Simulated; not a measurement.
Runs of the program on ScAl3. Symmetry: Pm-3m, No. 221, cubic system. Conventional cell: a = 4.088 Å, b = 4.088 Å, c = 4.088 Å, α = 90.00°, β = 90.00°, γ = 90.00°. Sc (site symmetry m-3m) has 12 Al at 2.89 Å as nearest neighbours. Al (site symmetry 4/mmm) is surrounded by 4 Sc at 2.89 Å and 8 Al at 2.89 Å. The cell is a database's computed one.

```csv
task,level,cell,cutoff (eV),basis error allowed,gap on the mesh (eV),pressure (GPa)
single point,PBEsol,as given,180,0.001 eV/atom,none,-1.1
band structure,r2SCAN,as given,164,0.002 eV/atom,-,(a)
band structure,PBEsol,as given,164,0.002 eV/atom,-,-1.1
single point,PBEsol,"atoms moved at random, drawn with an rms of 0.05 Å",185,0.001 eV/atom,none,-1.0
band structure,LDA,as given,165,0.002 eV/atom,-,-3.7
```

Alike in all rows: potentials or basis all-electron LAPW, scalar-relativistic; no spin polarisation; k mesh 7 × 7 × 7; smearing fermi-dirac 0.05 eV.

**Question.** Estimate the missing entries.

**Answer.** (a) -0.1.

A gap of «none» marks a metal or a gap under the smearing width.

Runs at the PBE level aren't shown here.

Run times: 5 timed runs behind this (inputs of 4 atoms) needed 4.8 to 42 s of wall time each (median 25 s), on 2 threads of Intel Xeon Platinum 8375C (Ice Lake) or Intel Xeon at 2.5 GHz (Skylake/Cascade Lake). The hosts were shared, and the program was a development build.
